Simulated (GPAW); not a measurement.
Runs of GPAW 26.7.0 on Co. It takes space group P6_3/mmc (No. 194, hexagonal). Conventional cell: a = 2.472 Å, b = 2.472 Å, c = 4.021 Å, α = 90.00°, β = 90.00°, γ = 120.00°. Co (site symmetry -6m2) has 12 Co at 2.47 Å as nearest neighbours. 

| task | level | U | cell | k mesh | optimizer | fmax | max steps | convergence | band path | gap on the mesh (eV) | pressure (GPa) | moment (μB) | relaxed volume (Å³/atom) |
| --- | --- | --- | --- | --- | --- | --- | --- | --- | --- | --- | --- | --- | --- |
| relaxation of cell and atoms | PBEsol+D3(BJ)+ATM | - | relaxed | 9 × 9 × 5 | BFGS | 0.02 eV/Å | 60 | density=1e-05 forces=0.0001 | - | none | -0.1 | 3.03 | 10.18 |
| single point | PBEsol | - | as given | 12 × 12 × 7 | - | - | - | - | - | none | -5.3 | 3.19 | - |
| band structure | PBEsol+U | Co d U = 1 eV | as given | 10 × 10 × 6 | - | - | - | - | GMKGALHA,LM,KH | - | -3.6 | 3.38 | - |
| band structure | PBEsol+U | Co d U = 6 eV | as given | 10 × 10 × 6 | - | - | - | - | GMKGALHA,LM,KH | - | (a) | 4.12 | - |
| relaxation of cell and atoms | PBEsol | - | relaxed | 9 × 9 × 5 | BFGS | 0.02 eV/Å | 60 | density=1e-05 forces=0.0001 | - | none | -0.1 | 3.05 | (b) |
| relaxation of cell and atoms | PBEsol+D4 | - | relaxed | 9 × 9 × 5 | BFGS | 0.02 eV/Å | 60 | density=1e-05 forces=0.0001 | - | none | -0.1 | 3.03 | 10.23 |
| band structure | PBEsol+U | Co d U = 8 eV | as given | 10 × 10 × 6 | - | - | - | - | GMKGALHA,LM,KH | - | 25.1 | 4.29 | - |
| band structure | PBEsol | - | as given | 10 × 10 × 6 | - | - | - | - | GMKGALHA,LM,KH | - | -4.5 | 3.29 | - |

Alike in all rows: potentials or basis PAW data sets generated in the run's folder for this functional, pw; spin collinear, ferromagnetic start; cutoff (eV) 600; smearing fermi-dirac 0.05 eV.

Estimate the missing entries.

(a) 9.0; (b) 10.37.

Caveats: each step starts from the last one's moments, so a moment once lost doesn't come back (some runs); the real-space grid changes only in steps as the cell moves (some runs); the U is typed as a test and isn't derived for this compound (some runs); pairwise dispersion overbinds metals, which lowers pressure and volume (some runs).

A gap of «none» marks a metal or a gap under the smearing width.

Cost: 8 timed runs behind this (inputs of 2 atoms) took 33 s to 2.8 min of wall time each (median 76 s), on one thread of various Intel Xeon processors. Among them: PBEsol band structure, 33 s; PBEsol+U band structure (3 runs), 33 to 79 s each; PBEsol single point, 73 s; PBEsol cell relaxation, 2.6 min; PBEsol+D4 cell relaxation, 2.8 min. This isn't a like-for-like benchmark. The hosts were shared with other jobs.
